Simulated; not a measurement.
Here is a calculation.

File input.yaml:

```yaml
crystal:
  lattice:
    - [0.0, 4.053995, 4.053995]
    - [4.053995, 0.0, 4.053995]
    - [4.053995, 4.053995, 0.0]
  atoms:
    - { symbol: W, position: [0.509573, 0.503044, 0.49474] }
    - { symbol: Ba, position: [0.766117, 0.739394, 0.748474] }
    - { symbol: Ba, position: [0.259387, 0.252335, 0.240916] }
    - { symbol: Co, position: [-0.003339, 0.002933, 0.000484], spin: 2.0 }
    - { symbol: O, position: [0.74406, 0.742987, 0.256542] }
    - { symbol: O, position: [0.271376, 0.261752, 0.73888] }
    - { symbol: O, position: [0.735112, 0.266663, 0.726232] }
    - { symbol: O, position: [0.262912, 0.7378, 0.740301] }
    - { symbol: O, position: [0.262179, 0.74148, 0.275288] }
    - { symbol: O, position: [0.736533, 0.262241, 0.258412] }
hamiltonian:
  xc: pbesol
  pseudopotentials: { kind: paw }
magnetization:
  spin_polarized: true
kpoints:
  mp_grid: { grid: [6, 6, 6] }
scf:
  occupations: { method: fermi_dirac, width: 0.05 }
output:
  forces: true
  stress: true
  eigenvalues: true
```

Potentials or basis: built-in PAW.

The run is started by

```sh
$ dft run input.yaml --threads 4 --pin off --max-ram 11264MiB --backend cpu --events-out ev --progress --plain --runs-dir out
```

Problem. Estimate the net moment.

Solution. 3.00 μB per cell.

Problem. Predict the largest force.

Solution. 2.185 eV/Å.

Stress tensor (GPa, compression positive):
```
-3.73  0.42 -0.24
 0.42  1.96  0.35
-0.24  0.35 -3.02
```

Caveat: the pressure holds a Pulay correction of +0.6 GPa for the finite cutoff; a cell with one magnetic atom can't hold antiferromagnetic order, which such compounds often take; semilocal functionals often make such compounds metallic where correlation or magnetic order opens a gap, which also shifts bond lengths; the PAW data sets come from PBE, with cores solved anew for the run's functional, which leaves a small shift of forces and pressure. The run has no spin-orbit coupling, so splittings on Ba, W are missing.

Cost: the PBEsol single point behind this (10 atoms in its input) took 65 s on 4 threads of AMD EPYC 7R13 (Zen 3), with a peak memory of 1.4 GiB. The host was shared, and the program was a development build.
